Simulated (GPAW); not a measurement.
Crystal: TiSeS.

```
Se Ti S
1.0
     3.48827    0.00000    0.00000
    -1.74413    3.02093    0.00000
     0.00000    0.00000    6.18189
Se Ti S
1 1 1
Direct
  0.66667 0.33333 0.24321
  0.33333 0.66667 0.98598
  0.00000 0.00000 0.77081
```

The cell comes from a database or a generator and needn't be the stable form of this composition.

Program: GPAW 26.7.0. Alike in all runs: task band structure; no spin polarisation; cell as given; cutoff (eV) 600; smearing fermi-dirac 0.05 eV.

Order these runs on this cell by their pressure, lowest first.
A. level LDA; potentials or basis the program's PAW data sets (release 1.2.1) made for this functional, pw; k mesh 7 × 7 × 4; band points 80
B. level PBEsol+U; potentials or basis PAW data sets generated in the run's folder for this functional, pw; U Ti d U = 8 eV; k mesh 8 × 8 × 4; band points 60
C. level PBEsol+U; potentials or basis PAW data sets generated in the run's folder for this functional, pw; U Ti d U = 3 eV; k mesh 8 × 8 × 4; band points 60
D. level PBEsol; potentials or basis PAW data sets generated in the run's folder for this functional, pw; k mesh 8 × 8 × 4; band points 60

A (-5.2 GPa), D (-2.7 GPa), C (-0.8 GPa), B (2.8 GPa).

Caveats: this functional lacks dispersion, which binds the layers, so the pressure and a relaxed spacing across them are unreliable (some runs); U without spin polarisation on a metal has little footing (some runs).

Not every run made on this cell is shown here.

Wall-clock times with 3 atoms in the input: PBEsol band structure, 64 s on one thread of Arm Neoverse V2; PBEsol+U band structure (2 runs), 66 to 71 s each on one thread of Arm Neoverse V2; LDA band structure, 1.9 min on one thread of Arm Neoverse N1. The times give a sense of scale, and aren't a controlled comparison. The hosts were shared with other jobs, which can slow a run.
